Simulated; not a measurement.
SnPt3 under changes of volume

One of the cells (16.000 Å³/atom); the others are scaled copies at fixed shape and fractional positions:

```xyz
4
Lattice="4.0000 0.0000 0.0000 0.0000 4.0000 0.0000 0.0000 0.0000 4.0000" Properties=species:S:1:pos:R:3 pbc="T T T"
Pt    2.0000    2.0000    0.0000
Pt    2.0000    0.0000    2.0000
Pt    0.0000    2.0000    2.0000
Sn    0.0000    0.0000    0.0000
```

* Program: an electronic-structure code
* Functional: PBEsol
* Potentials or basis: built-in PAW
* Cutoff: 420 eV (not typed: the program's choice for these potentials)
* k mesh: 7 × 7 × 7
* Occupations: fermi-dirac, width 0.05 eV
* Spin: no spin polarisation

```tsv
volume (Å³/atom)	energy over the lowest point (meV/atom)	pressure (GPa)
15.040	54.50	18.2
15.360	?	?
15.680	7.02	6.1
16.000	0.00	1.1
16.320	2.42	-3.4
16.640	13.14	-7.3
16.960	31.14	-10.7
```

Problem. What does the run at 15.360 Å³/atom give?

Solution. Energy over the lowest point 24.70 meV/atom; pressure 11.8 GPa.

Worked out: A Birch-Murnaghan fit of order 3 (a polynomial in V^(-2/3)) to the other rows has its minimum at 16.07 Å³/atom with B0 = V·E''(V) = 230 GPa and B' = 5.4. It gives 24.70 meV/atom at 15.360 Å³/atom, against the run's 24.70, and -dE/dV = 11.8 GPa, against 11.8.

Energies are extrapolated to zero smearing.

Caveats: the PAW data sets come from PBE, with cores solved anew for the run's functional, which leaves a small shift of forces and pressure.

Time and hardware: 7 timed runs behind this (PBEsol single point; inputs of 4 atoms) took 3.6 to 6.3 s of wall time each (median 5 s), on one thread of Intel Xeon at 2.3 GHz. Launch command: `dft run input.yaml --threads 1 --pin off --max-ram 3584MiB --backend cpu --events-out ev --progress --plain --runs-dir out`. The hosts were shared, so the times are rough. The program was a development build.
